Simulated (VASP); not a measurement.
# HgTe (P3_121) in VASP: single point with PBEsol

Aim: the single point of HgTe with PBEsol.

Everything below comes from runs of VASP 6.6.1. Logs are shortened: lines on timing, memory, paths and dates and some standing lists are left out, and cuts for length are marked.

### 1 The crystal as given

It takes space group P3_121 (No. 152, trigonal). The conventional cell has a = 4.655 Å, b = 4.655 Å, c = 10.423 Å, α = 90.00°, β = 90.00°, γ = 120.00°. Hg (site symmetry 2) has 2 Te at 2.72 Å as nearest neighbours. Te (site symmetry 2) has 2 Hg at 2.72 Å as nearest neighbours.

Measurements of this composition are mostly on another form, of space group No. 216.

### 2 Single point, PBEsol

File INCAR:

```
ALGO = Fast
EDIFF = 1E-6
ENCUT = 520
GGA = PS
ISIF = 2
ISMEAR = 0
LASPH = True
LCHARG = False
LREAL = False
LWAVE = False
NBANDS = 36
NELM = 100
PREC = Accurate
SIGMA = 0.01
```

File KPOINTS:

```
k-points
0
Gamma
  4 4 2
```

File POSCAR:

```
HgTe
1.0
    4.6554380000      0.0000000000      0.0000000000
   -2.3277190000      4.0317270000      0.0000000000
    0.0000000000      0.0000000000     10.4231890000
Hg Te
3 3
Direct
    0.3161420000      0.3161420000      0.0000000000
    0.0000000000      0.6838580000      0.6666670000
    0.6838580000      0.0000000000      0.3333330000
    0.4855710000      0.4855710000      0.5000000000
    0.0000000000      0.5144290000      0.1666670000
    0.5144290000      0.0000000000      0.8333330000
```

Potentials or basis: VASP PAW PBE potentials, release 64 (Hg, Te).

Started as:

```sh
$ cat potpaw_PBE.64/Hg/POTCAR potpaw_PBE.64/Te/POTCAR > POTCAR
$ mpirun -np 1 vasp_std > vasp.out
```

OUTCAR:

```text
EDIFF = 1E-6
   ENCUT = 520
   GGA = PS
   ISIF = 2
   ISMEAR = 0
   LASPH = True
   LREAL = False
   NELM = 100
   PREC = Accurate

 ion  position               nearest neighbor table
   1  0.316  0.316  0.000-   6 2.72   5 2.72   6 3.33   5 3.33   5 3.69   6 3.69
   2  0.000  0.684  0.667-   6 2.72   4 2.72   6 3.33   4 3.33   6 3.69   4 3.69
   3  0.684  0.000  0.333-   5 2.72   4 2.72   5 3.33   4 3.33   5 3.69   4 3.69
   4  0.486  0.486  0.500-   3 2.72   2 2.72   3 3.33   2 3.33   2 3.69   3 3.69
   5  0.000  0.514  0.167-   3 2.72   1 2.72   3 3.33   1 3.33   3 3.69   1 3.69
   6  0.514  0.000  0.833-   2 2.72   1 2.72   2 3.33   1 3.33   2 3.69   1 3.69

  LATTYP: Found a hexagonal cell.
 ALAT       =     4.6554380000
 C/A-ratio  =     2.2389276798

  Lattice vectors:

 A1 = (   4.6554380000,   0.0000000000,   0.0000000000)
 A2 = (  -2.3277190000,   4.0317270000,   0.0000000000)
 A3 = (   0.0000000000,   0.0000000000,  10.4231890000)

Analysis of symmetry for initial positions (statically):
=====================================================================
 Subroutine PRICEL returns:
 Original cell was already a primitive cell.

 Routine SETGRP: Setting up the symmetry group for a
 hexagonal supercell.

 Subroutine GETGRP returns: Found  6 space group operations
 (whereof  2 operations were pure point group operations)
 out of a pool of 24 trial point group operations.

The static configuration has the point symmetry C_2 .
 The point group associated with its full space group is D_3 .

Analysis of symmetry for dynamics (positions and initial velocities):
=====================================================================
 Subroutine PRICEL returns:
 Original cell was already a primitive cell.

 Routine SETGRP: Setting up the symmetry group for a
 hexagonal supercell.

 Subroutine GETGRP returns: Found  6 space group operations
 (whereof  2 operations were pure point group operations)
 out of a pool of 24 trial point group operations.

The dynamic configuration has the point symmetry C_2 .
 The point group associated with its full space group is D_3 .

 Subroutine INISYM returns: Found  6 space group operations
 (whereof  2 operations are pure point group operations),
 and found     1 'primitive' translations

----------------------------------------------------------------------------------------

                                     Primitive cell

  volume of cell :     195.6376

  direct lattice vectors                    reciprocal lattice vectors
     4.655438000  0.000000000  0.000000000     0.214802560  0.124016333  0.000000000
    -2.327719000  4.031727000  0.000000000     0.000000000  0.248032667  0.000000000
     0.000000000  0.000000000 10.423189000     0.000000000  0.000000000  0.095939928

  length of vectors
     4.655438000  4.655437503 10.423189000     0.248032640  0.248032667  0.095939928

  position of ions in fractional coordinates (direct lattice)
     0.316142000  0.316142000  0.000000000
     0.000000000  0.683858000  0.666667000
     0.683858000  0.000000000  0.333333000
     0.485571000  0.485571000  0.500000000
     0.000000000  0.514429000  0.166667000
     0.514429000  0.000000000  0.833333000

  ion indices of the primitive-cell ions
   primitive index   ion index
                 1           1
                 2           2
                 3           3
                 4           4
                 5           5
                 6           6

----------------------------------------------------------------------------------------

 KPOINTS: k-points

Automatic generation of k-mesh.
 Grid dimensions read from file:
 generate k-points for:    4    4    2

 Generating k-lattice:

  Cartesian coordinates                     Fractional coordinates (reciprocal lattice)
     0.053700640  0.031004083  0.000000000     0.250000000  0.000000000  0.000000000
     0.000000000  0.062008167  0.000000000     0.000000000  0.250000000  0.000000000
     0.000000000  0.000000000  0.047969964     0.000000000  0.000000000  0.500000000

  Length of vectors
     0.062008160  0.062008167  0.047969964

  Shift w.r.t. Gamma in fractional coordinates (k-lattice)
     0.000000000  0.000000000  0.000000000

 Subroutine IBZKPT returns following result:
 ===========================================

 Found      8 irreducible k-points:

 Following reciprocal coordinates:
            Coordinates               Weight
  0.000000  0.000000  0.000000      1.000000
  0.250000  0.000000  0.000000      6.000000
  0.500000  0.000000  0.000000      3.000000
  0.250000  0.250000  0.000000      6.000000
  0.000000  0.000000  0.500000      1.000000
  0.250000  0.000000  0.500000      6.000000
  0.500000  0.000000  0.500000      3.000000
  0.250000  0.250000  0.500000      6.000000
   k-points           NKPTS =      8   k-points in BZ     NKDIM =      8   number of bands    NBANDS=     36
   number of dos      NEDOS =    301   number of ions     NIONS =      6
   total plane-waves  NPLWV = 103680
   dimension x,y,z NGX =    36 NGY =   36 NGZ =   80
   dimension x,y,z NGXF=    72 NGYF=   72 NGZF=  160
   ions per type =               3   3
   NGX,Y,Z   is equivalent  to a cutoff of  12.86, 12.86, 12.76 a.u.
   NGXF,Y,Z  is equivalent  to a cutoff of  25.71, 25.71, 25.52 a.u.
 SYSTEM =  unknown system
   PREC   = accura    normal or accurate (medium, high low for compatibility)
   ISTART =      0    job   : 0-new  1-cont  2-samecut
   ICHARG =      2    charge: 1-file 2-atom 10-const
   ISPIN  =      1    spin polarized calculation?
   LNONCOLLINEAR =      F non collinear calculations
   LSORBIT =      F    spin-orbit coupling
   LASPH  =      T    aspherical Exc in radial PAW
   ENCUT  =  520.0 eV  38.22 Ry    6.18 a.u.   8.66  8.66 19.38*2*pi/ulx,y,z
   NELM   =    100;   NELMIN=  2; NELMDL= -5     # of ELM steps
   EDIFF  = 0.1E-05   stopping-criterion for ELM
   LREAL  =      F    real-space projection
   EDIFFG = 0.1E-04   stopping-criterion for IOM
   NSW    =      0    number of steps for IOM
   IBRION =     -1    ionic relax: 0-MD 1-quasi-New 2-CG
   NFREE  =      0    steps in history (QN), initial steepest desc. (CG)
   ISIF   =      2    stress and relaxation
   ISYM   =      2    0-nonsym 1-usesym 2-fastsym
   POTIM  = 0.5000    time-step for ionic-motion
   TEBEG  =    0.0;   TEEND  =   0.0 temperature during run
   PSTRESS=    0.0 pullay stress
   NELECT =      54.0000    total number of electrons
   NUPDOWN=      -1.0000    fix difference up-down
   EMIN   =  10.00;   EMAX   =-10.00  energy-range for DOS
   EFERMI =   0.00;   METHOD = LEGACY
   ISMEAR =     0;   SIGMA  =   0.01  broadening in eV -4-tet -1-fermi 0-gaus
   EFERMI_NEDOS =   21; number of points for ismear=-14 and -15
   IALGO  =     68    algorithm
   IMIX   =      4    mixing-type and parameters
     AMIX     =   0.40;   BMIX     =  1.00
     AMIX_MAG =   1.60;   BMIX_MAG =  1.00
  volume/ion in A,a.u.               =      32.61       220.04
  Fermi-wavevector in a.u.,A,eV,Ry     =   1.065914  2.014285 15.458555  1.136172
  Thomas-Fermi vector in A             =   2.201481
   LORBIT       =      0    0 simple, 1 ext, 2 COOP (PROOUT), +10 PAW based schemes
   GGA     = PS    functional components
   LHFCALC =     F    Hartree Fock is set to
   AEXX    =    0.0000 exact exchange contribution
   IVDW    =     0    specifies the selected vdW correction
   LEPSILON=     F    determine dielectric tensor
   LRPA    =     F    only Hartree local field effects (RPA)
 non-spin polarized calculation
 RMM-DIIS sequential band-by-band and
 Gauss-broadening in eV      SIGMA  =   0.01
  energy-cutoff  :      520.00
  volume of cell :      195.64
 maximum number of plane-waves:      5289
 NGX is ok and might be reduce to    36
   NGX = 17   NGY = 17   NGZ = 39

 number of electron      53.9999996 magnetization

 Free energy of the ion-electron system (eV)
  ---------------------------------------------------
  ext. energy  EPLUGINS =         0.00000000
  ---------------------------------------------------
  free energy    TOTEN  =       -12.72678551 eV

  energy without entropy =      -12.72678551  energy(sigma->0) =      -12.72678551

 E-fermi :   3.1962     XC(G=0):  -9.2856

 val. band max:        3.1081013096   @ k =   0.0000   0.0000   0.5000
 cond. band min:       3.6933525659   @ k =   0.0000   0.0000   0.0000
 fundamental gap:      0.5852512563
 Fermi energy:         3.1961900852

 k-point     1 :       0.0000    0.0000    0.0000
  band No.  band energies     occupation
      1      -8.8019      2.00000
      2      -7.9524      2.00000
      3      -7.9523      2.00000
      4      -4.1736      2.00000
      5      -4.1736      2.00000
      6      -3.9016      2.00000
[... 28 lines left out ...]
     35       7.5758      0.00000
     36       8.3178      0.00000

 k-point     2 :       0.2500    0.0000    0.0000
  band No.  band energies     occupation
      1      -8.5333      2.00000
      2      -7.9213      2.00000
      3      -7.8424      2.00000
      4      -4.2058      2.00000
      5      -4.1795      2.00000
      6      -3.8687      2.00000
[... 28 lines left out ...]
     35       8.0821      0.00000
     36       8.5452      0.00000

 k-point     3 :       0.5000    0.0000    0.0000
  band No.  band energies     occupation
      1      -8.1638      2.00000
      2      -7.9523      2.00000
      3      -7.7294      2.00000
      4      -4.1639      2.00000
      5      -4.1168      2.00000
      6      -3.8859      2.00000
[... 28 lines left out ...]
     35       8.8069      0.00000
     36       9.2470      0.00000
[... 118 lines left out ...]
 k-point     7 :       0.5000    0.0000    0.5000
  band No.  band energies     occupation
      1      -8.1490      2.00000
      2      -7.9864      2.00000
      3      -7.7069      2.00000
      4      -4.4281      2.00000
      5      -3.9004      2.00000
      6      -3.8097      2.00000
[... 28 lines left out ...]
     35       8.8039      0.00000
     36       9.8443      0.00000

 k-point     8 :       0.2500    0.2500    0.5000
  band No.  band energies     occupation
      1      -8.1083      2.00000
      2      -8.0478      2.00000
      3      -7.6919      2.00000
      4      -4.4283      2.00000
      5      -3.8108      2.00000
      6      -3.7934      2.00000
[... 28 lines left out ...]
     35       8.4883      0.00000
     36       8.7334      0.00000

------------------------ aborting loop because EDIFF is reached ----------------------------------------

  FORCE on cell =-STRESS in cart. coord.  units (eV):
  Direction    XX          YY          ZZ          XY          YZ          ZX
  --------------------------------------------------------------------------------------
  -------------------------------------------------------------------------------------
  Total       -1.5482537     -1.5482532     -2.2028835      0.0000000      0.0000000     -0.0000000
  in kB      -12.6794504    -12.6794468    -18.0405526      0.0000000      0.0000000     -0.0000000
  external PRESSURE =     -14.4664832 kB  Pullay stress =       0.0000000 kB

 VOLUME and BASIS-vectors are now :
 -----------------------------------------------------------------------------
  energy-cutoff  :      520.00
  volume of cell :      195.64
      direct lattice vectors                 reciprocal lattice vectors
     4.655438000  0.000000000  0.000000000     0.214802560  0.124016333  0.000000000
    -2.327719000  4.031727000  0.000000000     0.000000000  0.248032667  0.000000000
     0.000000000  0.000000000 10.423189000     0.000000000  0.000000000  0.095939928

 POSITION                                       TOTAL-FORCE (eV/Angst)
 -----------------------------------------------------------------------------------
      0.73589      1.27460      0.00000         0.010049      0.017405      0.000000
     -1.59183      2.75713      6.94880         0.010049     -0.017405     -0.000000
      3.18366      0.00000      3.47439        -0.020098      0.000000      0.000000
      1.13027      1.95769      5.21159        -0.007287     -0.012622      0.000000
     -1.19745      2.07404      1.73720        -0.007287      0.012622     -0.000000
      2.39489      0.00000      8.68599         0.014575      0.000000      0.000000
 -----------------------------------------------------------------------------------
    total drift:                                0.001283     -0.001868      0.000021

  FREE ENERGIE OF THE ION-ELECTRON SYSTEM (eV)
  ---------------------------------------------------
  free  energy   TOTEN  =       -12.7267855142 eV

  energy  without entropy=      -12.7267855142  energy(sigma->0) =      -12.72678551
```

Run time: 31 s. Hardware: 1 thread of Intel Xeon 6975P-C (Granite Rapids), shared host; peak memory 0.32 GiB.

Results:

* Free energy: -12.7268 eV
* Pressure: -1.4 GPa
* Largest force: 0.020 eV/Å
* Band gap on the k mesh: 0.59 eV, indirect (least direct gap 0.77 eV)

Forces in eV/Å, atoms in the order of the input:
```
Hg   0.010  0.017  0.000
Hg   0.010 -0.017  0.000
Hg  -0.020  0.000  0.000
Te  -0.007 -0.013  0.000
Te  -0.007  0.013  0.000
Te   0.015  0.000  0.000
```

Caveat: the PAW data sets were made with another functional, which shifts forces and pressure a little; spin-orbit coupling is left out, which moves the levels of the heavy elements. A k mesh can miss the band edges.
